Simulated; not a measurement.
Runs of the program on SiO2. Symmetry: P3_121, No. 152, trigonal system. Conventional cell: a = 4.915 Å, b = 4.915 Å, c = 5.431 Å, α = 90.00°, β = 90.00°, γ = 120.00°. Si (site symmetry 2) has 4 O at 1.61 to 1.62 Å as nearest neighbours. O (site symmetry 1) has 2 Si at 1.61 to 1.62 Å as nearest neighbours. The cell comes from a database or a generator and needn't be the stable form of this composition.

```csv
task,level,potentials or basis,cell,k mesh,cutoff (eV),points for each segment of the path,gap on the mesh (eV),pressure (GPa),largest force (eV/Å)
single point,PBE,built-in PAW,as given,11 × 11 × 9,420,-,5.95,5.5,0.28
band structure,PBE,JTH PAW,as given,6 × 6 × 5,1380,10,5.93,(a),0.14
relaxation of cell and atoms,PBE+D3(BJ),built-in PAW,relaxed,6 × 6 × 5,420,-,5.83,0.0,0.01
band structure,BLYP,built-in PAW,as given,6 × 6 × 5,420,10,6.01,7.0,(b)
single point,PBE,built-in PAW,as given,6 × 6 × 5,600,-,5.95,5.5,0.28
```

Alike in all rows: no spin polarisation; smearing fermi-dirac 0.05 eV.

Question: Estimate the missing entries.

Answer: (a) 3.7; (b) 0.27.

Caveats: odd divisions of the mesh miss points on the zone boundary, where band edges often lie, so the gap on the mesh can be too wide (some runs); the plane-wave basis is chosen anew once the cell has moved, so the energies of steps on either side of that aren't comparable (some runs); the PAW data sets come from PBE, with cores solved anew for the run's functional, which leaves a small shift of forces and pressure (some runs).

A k mesh can miss the band edges.

Wall times with 9 atoms in the input: PBE single point (2 runs), 4 to 8.2 s each; BLYP band structure, 10 s; PBE+D3(BJ) cell relaxation, 14 s; PBE band structure, 52 s. They ran on 4 threads of Arm Neoverse V2. Launch command: `dft run input.yaml --threads 4 --pin off --max-ram 11264MiB --backend cpu --events-out ev --progress --plain --runs-dir out`. Each time covers all that its run computed. The hosts were shared with other jobs. The program was a development build.
